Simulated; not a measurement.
The system is Hf2AlSi.

```
Hf Si Al
1.0
     3.82768    0.00000    0.00000
     0.00000    1.89009    5.04267
     0.00000   -1.89009    5.04267
Hf Si Al
2 1 1
Direct
  0.00000 0.14667 0.14667
  0.50000 0.85382 0.85382
  0.00000 0.42117 0.42117
  0.50000 0.57834 0.57834
```

The cell comes from a database or a generator and needn't be the stable form of this composition.

Base run:

- Program: an electronic-structure code
- Functional: PBEsol
- Potentials or basis: all-electron LAPW, scalar-relativistic
- Cutoff: 196 eV (chosen from the basis error)
- Basis error allowed: 0.002 eV/atom
- k mesh: 7 × 8 × 8
- Occupations: fermi-dirac, width 0.05 eV
- Spin: no spin polarisation

Its results: pressure -4.0 GPa; largest force 0.095 eV/Å.

**Question.** The run is repeated on the same cell with these changes: functional from PBEsol to LDA. What comes out?

**Answer.** Pressure -7.3 GPa; largest force 0.124 eV/Å.

LDA binds more tightly than PBEsol, so the same cell stands under less pressure.

Wall time of the runs with 4 atoms in the input: LDA band structure, 83 s; PBEsol band structure, 83 s. They ran on 2 threads of Arm Neoverse V2. This isn't a like-for-like benchmark. The hosts were shared, and the program was a development build.
